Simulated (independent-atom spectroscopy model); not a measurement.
Calculated for a thin film: kinematic factor at the mean atomic weight, Rutherford cross section in the laboratory frame with L'Ecuyer screening, area = atoms × cross section. Energy loss, isotope splitting and nuclear resonances are left out, resolution is ideal, and atoms about as light as the ion give no peak. Conditions: 2.3 MeV ⁴He ions, scattering angle 170°.

Q: Which composition gives this spectrum?

```
energy (keV)  relative intensity
        1271                 3.0
        1791                15.5
        2031               100.0
```

In this model the signal per atom, relative to the largest, is 0.0604 for the peak at 1271, 0.311 for the peak at 1791, 1.00 for the peak at 2031.

A. Al₂CuTe
B. Al₂Cu₂Te
C. AlCuTe₂
D. Al₂Cu₃Te

A: C. Assignments: 1271 Al, 1791 Cu, 2031 Te. Intensity over signal per atom gives Al 3.0/0.0604 ≈ 50, Cu 15.5/0.311 ≈ 50, Te 100.0/1.00 ≈ 100, in the ratio 1 : 1 : 2.
